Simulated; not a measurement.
Geometry optimisation: input, command and trajectory.

```yaml
crystal:
  lattice:
    - [1.7464228824, 1.0082977213, 6.1191917838]
    - [-1.7464228824, 1.0082977213, 6.1191917838]
    - [0.0, -2.0165954425, 6.1191917838]
  atoms:
    - { symbol: Sr, position: [0.0, 0.0, 0.0] }
    - { symbol: Zr, position: [0.5, 0.5, 0.5] }
    - { symbol: "N", position: [0.7673926512, 0.7673926512, 0.7673926512] }
    - { symbol: "N", position: [0.2326073488, 0.2326073488, 0.2326073488] }
basis:
  ecutwfc: 420
kpoints:
  mp_grid: { grid: [12, 12, 12] }
hamiltonian:
  xc: pbe
scf:
  occupations: { method: gaussian, width: 0.01 }
output:
  forces: true
  stress: true
  eigenvalues: true
relax:
  adjacent_minimum: "off"
  f_tol: 0.01
  max_steps: 30
  cell: { stress_tol: 0.1, fix: [volume] }
```

```bash
dft run input.yaml --threads 1 --pin off --max-ram 2560MiB --backend cpu --events-out ev --progress --plain --runs-dir out
```

Level of theory: DFT PBE, scalar-relativistic, plane waves, PAW.

The volume is held at 1.1 times that of the relaxed cell.

Of 6 frames 5 are shown, positions in Å and forces in eV/Å; the SCF threshold varies from step to step. Steps run on the plane waves of an earlier cell, with a Pulay correction in the pressure. The basis is chosen afresh for the last frame, the zero of the energies, and at times for earlier ones too; energy and pressure step there, also at an unchanged geometry. The mark taken_back stands on steps that the optimiser undid.

```xyz
4
Lattice="1.7464 1.0083 6.1192 -1.7464 1.0083 6.1192 0.0000 -2.0166 6.1192" Properties=species:S:1:pos:R:3:forces:R:3 pbc="T T T" step=1 free_energy_over_end_meV_per_atom=0.44 pressure_GPa=-11.90
Sr    0.0000    0.0000    0.0000    0.0000    0.0000    0.0000
Zr    0.0000    0.0000    9.1788    0.0000    0.0000    0.0000
N     0.0000    0.0000   14.0875    0.0000    0.0000    0.1531
N     0.0000    0.0000    4.2701    0.0000    0.0000   -0.1531
4
Lattice="1.7480 1.0092 6.1079 -1.7480 1.0092 6.1079 0.0000 -2.0185 6.1079" Properties=species:S:1:pos:R:3:forces:R:3 pbc="T T T" step=2 free_energy_over_end_meV_per_atom=1.02 pressure_GPa=-11.30 taken_back
Sr    0.0000    0.0000    0.0000    0.0000    0.0000    0.0000
Zr    0.0000    0.0000    9.1619    0.0000    0.0000    0.0000
N     0.0000    0.0000   14.0894    0.0000    0.0000   -0.2260
N     0.0000    0.0000    4.2345    0.0000    0.0000    0.2260
4
Lattice="1.7452 1.0076 6.1279 -1.7452 1.0076 6.1279 0.0000 -2.0152 6.1279" Properties=species:S:1:pos:R:3:forces:R:3 pbc="T T T" step=3 free_energy_over_end_meV_per_atom=0.03 pressure_GPa=-11.65
Sr    0.0000    0.0000    0.0000    0.0000    0.0000    0.0000
Zr    0.0000    0.0000    9.1918    0.0000    0.0000    0.0000
N     0.0000    0.0000   14.1194    0.0000    0.0000   -0.0053
N     0.0000    0.0000    4.2641    0.0000    0.0000    0.0053
4
Lattice="1.7457 1.0079 6.1246 -1.7457 1.0079 6.1246 0.0000 -2.0157 6.1246" Properties=species:S:1:pos:R:3:forces:R:3 pbc="T T T" step=4 free_energy_over_end_meV_per_atom=0.01 pressure_GPa=-11.66
Sr    0.0000    0.0000    0.0000    0.0000    0.0000    0.0000
Zr    0.0000    0.0000    9.1869    0.0000    0.0000    0.0000
N     0.0000    0.0000   14.1116    0.0000    0.0000   -0.0031
N     0.0000    0.0000    4.2621    0.0000    0.0000    0.0031
4
Lattice="1.7462 1.0082 6.1206 -1.7462 1.0082 6.1206 0.0000 -2.0164 6.1206" Properties=species:S:1:pos:R:3:forces:R:3 pbc="T T T" step=6 free_energy_over_end_meV_per_atom=0.00 pressure_GPa=-11.67
Sr    0.0000    0.0000    0.0000    0.0000    0.0000    0.0000
Zr    0.0000    0.0000    9.1809    0.0000    0.0000    0.0000
N     0.0000    0.0000   14.1021    0.0000    0.0000    0.0000
N     0.0000    0.0000    4.2597    0.0000    0.0000    0.0000
```

It took 41 s on 1 thread of Intel(R) Xeon(R) 6975P-C (Granite Rapids), on a shared host, peak memory 0.57 GiB.